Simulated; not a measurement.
The system is AlIr.

```
CELL_PARAMETERS angstrom
2.99455 0.00000 0.00000
0.00000 2.99455 0.00000
0.00000 0.00000 2.99455
ATOMIC_POSITIONS crystal
Ir 0.50000 0.50000 0.50000
Al 0.00000 0.00000 0.00000
```

The cell comes from a database or a generator and needn't be the stable form of this composition.

| Property | Result |
| --- | --- |
| Program | unnamed code |
| Task | relaxation of cell and atoms |
| Functional | PBE |
| Potentials or basis | built-in PAW |
| Cutoff | 420 eV (not typed: the program's choice for these potentials) |
| k mesh | 9 × 9 × 9 |
| Occupations | fermi-dirac, width 0.05 eV |
| Spin | no spin polarisation |

At the start: volume 13.43 Å³/atom.

Question: How do energy, volume and symmetry change on relaxing?

Answer: It ends after 5 steps and the volume is 13.70 Å³/atom (+2.1 %); space group Pm-3m (No. 221, to 0.05 Å).

Step by step:
```tsv
step	energy change (eV)	largest force (eV/Å)	volume (Å³)
1	0.0000	0.0000	26.85
2	-0.0064	0.0000	27.65
3	-0.0080	0.0000	27.42
4	-0.0080	0.0000	27.41
5	-0.0083	0.0000	27.41
```

Final structure:
```yaml
crystal:
  lattice:
    - [3.01499, 0.00000, 0.00000]
    - [0.00000, 3.01499, 0.00000]
    - [0.00000, 0.00000, 3.01499]
  atoms:
    - { symbol: Ir, position: [0.50000, 0.50000, 0.50000] }
    - { symbol: Al, position: [0.00000, 0.00000, 0.00000] }
```

Caveat: the plane-wave basis is chosen anew once the cell has moved, so the energies of steps on either side of that aren't comparable.

Run time: the PBE cell relaxation behind this (2 atoms in its input) needed 2.7 s of wall time on 2 threads of Arm Neoverse V2, with a peak memory of 0.21 GiB. The command was `dft run input.yaml --threads 2 --pin off --max-ram 5632MiB --backend cpu --events-out ev --progress --plain --runs-dir out`. The host was shared, and the program was a development build.
